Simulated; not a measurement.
**Ti3O2: iterations to self-consistency**

These are results of DFT PBE, scalar-relativistic, plane waves, PAW, not measurements.

```cif
data_structure
_symmetry_space_group_name_H-M 'P 1'
_symmetry_Int_Tables_number 1
_cell_length_a 5.7634
_cell_length_b 5.7634
_cell_length_c 5.7634
_cell_angle_alpha 52.543
_cell_angle_beta 52.543
_cell_angle_gamma 52.543
_cell_volume 111.68
loop_
_atom_site_label
_atom_site_type_symbol
_atom_site_fract_x
_atom_site_fract_y
_atom_site_fract_z
_atom_site_occupancy
Ti1 Ti 0.91920 0.58080 0.25000 1
Ti2 Ti 0.58080 0.25000 0.91920 1
Ti3 Ti 0.25000 0.91920 0.58080 1
Ti4 Ti 0.75000 0.08080 0.41920 1
Ti5 Ti 0.41920 0.75000 0.08080 1
Ti6 Ti 0.08080 0.41920 0.75000 1
O1 O 0.83746 0.83746 0.83746 1
O2 O 0.66254 0.66254 0.66254 1
O3 O 0.33746 0.33746 0.33746 1
O4 O 0.16254 0.16254 0.16254 1
```

| Item | Value |
| --- | --- |
| plane-wave cutoff | 420 eV |
| Γ-centred k-mesh | 12×12×12 |
| occupation rule | Gaussian smearing, 0.1 eV |
| spin treatment | unpolarised |

Each run starts from superposed atomic densities and uses the program's default quasi-Newton mixer with a history of 8, at most 120 iterations and the default threshold on the density residual; only the mixing preconditioner differs.

| mixing preconditioner | iterations | converged | density residual (eV) at iterations 1, 3, 5 |
| --- | --- | --- | --- |
| none | 9 | yes | 20 0.3 0.025 |
| kerker | 9 | yes | 20 0.22 0.00032 |
| ldos | 9 | yes | 20 1.1 0.0038 |
| resta | 9 | yes | 20 0.21 0.00028 |

Cost: 4 runs of about 11 core-minutes in all, on Intel Xeon Processor @ 2.50GHz (Skylake/Cascade Lake) (shared hosts).